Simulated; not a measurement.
## Calculated with an electronic-structure code: YCu$_{5}$, settings compared

The input file (plane waves):

```yaml
crystal:
  lattice:
    - [4.959948, 0.0, 0.0]
    - [-2.479974, 4.295443, 0.0]
    - [0.0, 0.0, 4.060121]
  atoms:
    - { symbol: Cu, position: [0.5, 0.0, 0.5] }
    - { symbol: Cu, position: [0.5, 0.5, 0.5] }
    - { symbol: Cu, position: [0.0, 0.5, 0.5] }
    - { symbol: Cu, position: [0.3333, 0.6667, 0.0] }
    - { symbol: Cu, position: [0.6666, 0.3333, 0.0] }
    - { symbol: "Y", position: [0.0, 0.0, 0.0] }
  symmetry: { tolerance: 0.0003 }
kpoints:
  mp_grid: { grid: [4, 4, 5], shift: [0, 0, 0] }
magnetization:
  spin_polarized: false
scf:
  occupations: { method: gaussian, width: 0.0775 }
hamiltonian:
  pseudopotentials: { kind: paw }
  xc: r2scan
  hubbard:
    projectors: all-electron-ortho-atomic
    sites: [{ species: Cu, l: d, u_eff: 3.32 }]
basis:
  ecutwfc: 500
output:
  forces: true
  stress: true
  eigenvalues: true
```

Launch command:

```bash
dft run input.yaml --threads 1 --pin off --max-ram 2560MiB --backend cpu --events-out ev --progress --plain --runs-dir out
```

Origin of the cell: a database entry, scaled a little.

Output of this run (shortened):

```
Warning: the atoms were moved onto the symmetric positions of the space group found under crystal.symmetry.tolerance 3.0e-4 (fractional; no operation is sought that the atoms, as they stand i […]
Cu: projections on atomic orbitals take those of the free atom [Ne] 3s2 3p6 3d10 4s1, of charge +0.00 (hamiltonian.pseudopotentials.projection_atoms); the dataset's partial waves leave at mos […]
Y: projections on atomic orbitals take those of the free atom [Ar 3d10] 4s2 4p6 4d1 5s2, of charge +0.00 (hamiltonian.pseudopotentials.projection_atoms); the dataset's partial waves leave at […]
Pseudopotentials: kind: paw
Pseudopotential: Cu, paw, valence charge 19, recommended cutoff 500 eV (meta_gga), Cu.paw
Pseudopotential: Y, paw, valence charge 11, recommended cutoff 500 eV (meta_gga), Y.paw
Functional definition: r2SCAN
  exchange = r2scan_x(k0 = k0, k1 = k1, a1 = a1)
  correlation = r2scan_c
Crystal: 6 atoms, lattice volume = 86.502 Å³
Basis set: ecut = 500 eV, 2193 PW (Γ), exchange–correlation on 160×160×120 points (64 copies of the dense FFT grid, shifted against one another)
[… 10 lines left out …]
Initial density: superposition of atomic densities (chi_scale 0.1, normalization cell, long waves kept (reshape's long-wave potential 0.00 eV rms))
Functional: x = r2scan, c = r2scan; τ floored in thin density (d = 2e-4 eV/Å³)
SCF iter   1: F=—  HF=-37020.077623 eV  Δρ=2.30e-1  dr2=3.53e1  dr2_τ=1.70e-1  defer=4
SCF iter   2: F=—  HF=-37018.217193 eV  Δρ=1.28e-1  dr2=6.24e0  dr2_τ=3.50e-1  defer=59
SCF iter   3: F=—  HF=-37015.253444 eV  Δρ=3.39e-2  dr2=9.77e-1  dr2_τ=6.69e-3  defer=62
SCF iter   4: F=—  HF=-37015.109994 eV  Δρ=1.18e-2  dr2=8.75e-2  dr2_τ=4.05e-3  defer=56
SCF iter   5: F=—  HF=-37015.222699 eV  Δρ=1.80e-2  dr2=1.77e-1  dr2_τ=1.58e-3  defer=56
[… 3 lines left out …]
SCF iter   9: F=—  HF=-37015.201964 eV  Δρ=2.32e-4  dr2=3.81e-5  dr2_τ=4.36e-7  defer=56
SCF iter  10: F=—  HF=-37015.201974 eV  Δρ=6.31e-5  dr2=5.59e-6  dr2_τ=6.30e-8  defer=56
SCF iter  11: F=—  HF=-37015.201977 eV  Δρ=3.97e-5  dr2=1.03e-6  dr2_τ=8.95e-9  defer=56
SCF iter  12: F=—  HF=-37015.201977 eV  Δρ=1.58e-5  dr2=1.80e-7  dr2_τ=8.08e-10  defer=56
SCF iter  13: F=-37015.201977 eV  HF=-37015.201977 eV  Δρ=7.18e-6  dr2=3.16e-8  dr2_τ=4.81e-10
SCF 1 converged in 13 iterations: F = -37015.201977 eV  dr2 = 3.16e-8
SCF converged after 13 iterations
Free energy (F): -37015.201977 eV
Harris-Foulkes:  -37015.201977 eV  (|F-HF|=3.70e-8)
Internal energy: -37015.174334 eV  (E = F + TS)
E sigma→0 (E₀):  -37015.188156 eV
Entropy (-TS):   -0.027643 eV (-4.607 meV/atom)
Fermi energy:    14.886054 eV
--- Per-component energies (eV) ---
  E_band       = -2199.051832
  E_kinetic    = 1810.566555
  E_local      = -24580.602843  (includes V_loc(G=0)·N_el)
  E_nonlocal   = 2035.791404
  E_hartree    = 10962.935051
  E_xc         = -587.857558
  E_vxc        = -847.737265  (∫ρ·V_xc dr)
  E_hubbard    = 1.473085  (on-site DFT+U / exact-exchange correction)
  E_vhub       = -78.553327  (the Hubbard potential's part of the band-sum identity)
  E_paw        = -11241.404466  (= ΣΔE_a)
  E_vpaw       = -2522.299480  (= ΣTr[D̂ρ^β])
  E_aug_tail   = 0.000779  (compensation charges beyond the density's cutoff)
  E_vtau       = 57.882553  (kinetic-family band-sum trace: ∫τ·v_τ [+ j·A + Jᵃ·Aᵃ] dr)
  E_ewald      = -15414.416848
  E_core_change = -1.659493  (= ΣΔE_core)
  E_smearing   = -0.027643  (= −TS)
  Σ components = -37015.201977   (vs F -37015.201977, Δ=0.00e0)
[… 3 lines left out …]
  atom   3  Cu     0.000000    -0.000000     0.000000
  atom   4  Cu     0.000000     0.000000     0.000000
  atom   5  Cu     0.000000    -0.000000     0.000000
  atom   6  Y     -0.000000     0.000000     0.000000
  max |Σ_I F_I| component: 0.0 eV/Å
--- Stress (GPa, compression-positive) ---
        3.291227      -0.000000       0.000000
       -0.000000       3.291227       0.000000
        0.000000       0.000000       2.925406
  P = ⅓ Tr σ = 3.1693 GPa (31.693 kbar)
Occupation matrices written to <dir>
```

The same input was run again with these changes:

1. `scf.n_extra_bands` default → 16; `scf.algorithm` default → direct_min
2. `basis.xc_grid` default → 4; `hamiltonian.hubbard` { projectors: all-electron-ortho-atomic, sites: [{ species: Cu, l: d, u_eff: 3.32 }] } → { sites: [{ species: Cu, l: d, u_eff: 1.0 }], double_counting: amf }; `kpoints.mp_grid.grid` [4, 4, 5] → [3, 3, 3]
3. `hamiltonian.pseudopotentials` { kind: paw } → { kind: paw, source: jth }; `scf.eigensolver.kind` default → davidson
4. `hamiltonian.xc` r2scan → scan0x; `scf.max_iter` default → 75

```tsv
run	end	SCF iterations	P (GPa)	max force component (eV/Å)	moment (μB)	ΔE(σ→0) (meV/atom)
base	converged	13	3.17	0.000	–	0
1	converged	9	3.17	0.000	–	0.00
2	converged	14	1.74	0.000	–	–
3	converged	12	3.42	0.000	–	–
4	input refused	0	–	–	–	–
```

Energies are compared only where functional, datasets, charge and starting cell are the same.

Not properties of the system: run 2 (too coarse or loose: `kpoints.mp_grid.grid` = [3, 3, 3]).

Caveats of the base run: no moments, though an odd count or open d shells may carry them; the k mesh is coarse if the cell is a metal.

Run 3: the cutoff lies below the datasets' advice.

Time of the base run: 28 s on 1 thread of Arm Neoverse N1 (shared host), peak memory 0.65 GiB, from the program's own first density.
